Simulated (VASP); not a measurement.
Wanted: the native input for a VASP 6.6.1 run.

```
Task                   : single point
Functional             : PBE
Potentials or basis    : VASP PAW PBE potentials, release 64 (In_d, As)
Cutoff                 : 520 eV
k mesh                 : 7 × 7 × 4
Occupations            : gaussian, width 0.029 eV
Spin                   : no spin polarisation
Further INCAR settings : ALGO = Normal; EDIFF = 1e-06; NBANDS = 26
```

The structure of InAs lies in POSCAR:

```
InAs
1.0
    4.3113997005      0.0000000000      0.0000000000
   -2.1556998503      3.7337816665      0.0000000000
    0.0000000000      0.0000000000      7.0887855800
In As
2 2
Direct
    0.3333333333      0.6666666667      0.0005881400
    0.6666666667      0.3333333333      0.5005881400
    0.3333333333      0.6666666667      0.3749118600
    0.6666666667      0.3333333333      0.8749118600
```

Measurements of this composition are mostly on another form, of space group No. 216.

One way to write it, as run:

INCAR

```
SYSTEM = InAs
PREC = Accurate ; ENCUT = 520
EDIFF = 1E-6 ; ISMEAR = 0
SIGMA = 0.028999999999999998 ; LREAL = .FALSE.
LASPH = .TRUE. ; NELM = 60
ALGO = Normal ; ISIF = 2
LWAVE = .FALSE. ; LCHARG = .FALSE.
GGA = PE ; NBANDS = 26
```

KPOINTS

```
Automatic mesh
0
G
  7 7 4
  0 0 0
```

Potentials or basis: VASP PAW PBE potentials, release 64 (In_d, As).

The run is started by

```console
$ cat potpaw_PBE.64/In_d/POTCAR potpaw_PBE.64/As/POTCAR > POTCAR
$ mpirun -np 1 vasp_std > vasp.out
```

It gave:

```
Pressure               : 2.0 GPa
Largest force          : 0.010 eV/Å
Band gap on the k mesh : none (metal or under the smearing width)
```

Caveat: this crystal is a semiconductor, whose small gap the functional closes, so the metal is an error of the method.

Run time: 28 s on 1 thread of Intel(R) Xeon(R) 6975P-C (Granite Rapids), on a shared host, peak memory 0.25 GiB.
